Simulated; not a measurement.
# NbW under pressure: fit and missing row

NbW, Cmmm, a = 3.228 Å, b = 4.561 Å, c = 4.601 Å. The structure is a Materials Project entry; whether it is the stable form wasn't checked. The program: PBE, PAW, 420 eV, Γ-centred 16×16×10 mesh on 2 atoms, Gaussian smearing 0.10 eV; no spin polarisation. Cell and atoms are relaxed at each pressure, and no other structure is tried, so the rows at high pressure may lie past a change of phase.

```tsv
V (Å³/atom)	P (GPa)
?	39.99
15.734	19.99
16.280	9.99
16.591	4.99
16.792	2.00
16.932	0.01
17.081	-2.00
```

Q: Take V0 = 16.932 Å³/atom, count pressures from its P0 = 0.01 GPa, fit the third-order Birch–Murnaghan form to the other rows, and predict the missing volume.

A: With the Eulerian strain f = ½[(V0/V)^(2/3) − 1] and y = (P − P0)/[3f(1 + 2f)^(5/2)], the form is the line y = B0 + 1.5 B0 (B0′ − 4) f. Rows (f, y): 0.02507, 235.1; 0.01326, 235.0; 0.00683, 234.9; 0.00278, 235.3; -0.00291, 233.6. Means f = 0.009006, y = 234.78; Σ(Δf)² = 0.0004616, ΣΔfΔy = 0.01664; the slope is their ratio. y = 234.5 + 36.04 f GPa, so B0 = 234.5 GPa and B0′ = 4 + 2 × (36.04)/(3 × 234.5) = 4.10. P = 39.99 GPa is met at f = 0.04541 (y = 236.14), so V = V0 (1 + 2f)^(−3/2) = 14.862 Å³/atom. The run gave 14.858 Å³/atom, so the fit is 0.004 Å³/atom too high, a small miss on the scale of the series. The form still works here, 91 % of the fitted range beyond its end.

Spin–orbit coupling is left out, which can shift energies with elements as heavy as these.

Time and hardware: 7 of the runs behind this (inputs of 2 atoms) took 54 to 87 s of wall time each (median 65 s), on one thread (processor not recorded). For example: PBE cell relaxation, 87 s. The program was a development build.
